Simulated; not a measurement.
# NiSbS: the cost of one run

Computed with an electronic-structure code (DFT PBEsol, scalar-relativistic, plane waves, PAW, unless a step's input says otherwise).

## Step 1: The structure to begin with

It takes space group P2_13 (No. 198, cubic). The conventional cell has a = 5.910 Å, b = 5.910 Å, c = 5.910 Å, α = 90.00°, β = 90.00°, γ = 90.00°. Ni (site symmetry 3) has 3 S at 2.36 Å and 3 Sb at 2.59 Å as nearest neighbours. Sb (site symmetry 3) is surrounded by 1 S at 2.41 Å and 3 Ni at 2.59 Å. S (site symmetry 3) is surrounded by 3 Ni at 2.36 Å and 1 Sb at 2.41 Å.

Coordinates:

```cif
data_structure
_symmetry_space_group_name_H-M 'P 1'
_symmetry_Int_Tables_number 1
_cell_length_a 5.9100
_cell_length_b 5.9100
_cell_length_c 5.9100
_cell_angle_alpha 90.000
_cell_angle_beta 90.000
_cell_angle_gamma 90.000
_cell_volume 206.43
loop_
_atom_site_label
_atom_site_type_symbol
_atom_site_fract_x
_atom_site_fract_y
_atom_site_fract_z
_atom_site_occupancy
Ni1 Ni 0.97600 0.97600 0.97600 1
Ni2 Ni 0.52400 0.02400 0.47600 1
Ni3 Ni 0.47600 0.52400 0.02400 1
Ni4 Ni 0.02400 0.47600 0.52400 1
Sb1 Sb 0.62500 0.62500 0.62500 1
Sb2 Sb 0.87500 0.37500 0.12500 1
Sb3 Sb 0.12500 0.87500 0.37500 1
Sb4 Sb 0.37500 0.12500 0.87500 1
S1 S 0.39000 0.39000 0.39000 1
S2 S 0.11000 0.61000 0.89000 1
S3 S 0.89000 0.11000 0.61000 1
S4 S 0.61000 0.89000 0.11000 1
```

The structure comes from the Crystallography Open Database.

## Step 2: Random moves and strain, cell strained

The change: strain xx, yy, zz, yz, xz, xy = -0.3, -0.2, +0.1, -1.0, -0.7, -0.3 %; atoms moved by 0.25 Å root mean square, at most 0.41 Å.

input.yaml

```yaml
crystal:
  lattice:
    - [5.8916199, -0.0182619, -0.0406608]
    - [-0.0182619, 5.8971753, -0.0591]
    - [-0.0406608, -0.0591, 5.9172102]
  atoms:
    - { symbol: Ni, position: [1.0059881557, 0.9567326565, 0.9780829103] }
    - { symbol: Ni, position: [0.4946615905, 0.0392825719, 0.4593248731] }
    - { symbol: Ni, position: [0.4703485618, 0.5299763113, 0.0069103215] }
    - { symbol: Ni, position: [0.035284264, 0.4476514382, 0.5054957699] }
    - { symbol: Sb, position: [0.6232351946, 0.6357563452, 0.6564094755] }
    - { symbol: Sb, position: [0.8813248731, 0.365323181, 0.1662351946] }
    - { symbol: Sb, position: [0.1084382403, 0.903500846, 0.3367969543] }
    - { symbol: Sb, position: [0.4107597293, 0.1068730964, 0.9029120135] }
    - { symbol: S, position: [0.3483079526, 0.3927021997, 0.3879492386] }
    - { symbol: S, position: [0.1099543147, 0.6225059222, 0.8210321489] }
    - { symbol: S, position: [0.8938409475, 0.1064365482, 0.6597529611] }
    - { symbol: S, position: [0.6178544839, 0.8932588832, 0.1190998308] }
basis:
  ecutwfc: 420
kpoints:
  mp_grid: { grid: [6, 6, 6] }
hamiltonian:
  xc: pbesol
scf:
  occupations: { method: gaussian, width: 0.1 }
output:
  forces: true
  stress: true
  eigenvalues: true
```

Started as:

```console
$ dft run input.yaml --threads 2 --pin off --max-ram 3584MiB --backend cpu --events-out ev --progress --plain --runs-dir out
```

**Question.** How long does this run take on 2 threads of Arm Neoverse V1, shared host, and how much memory does it need?

About 2.4 min, with a peak of 1.5 GiB.
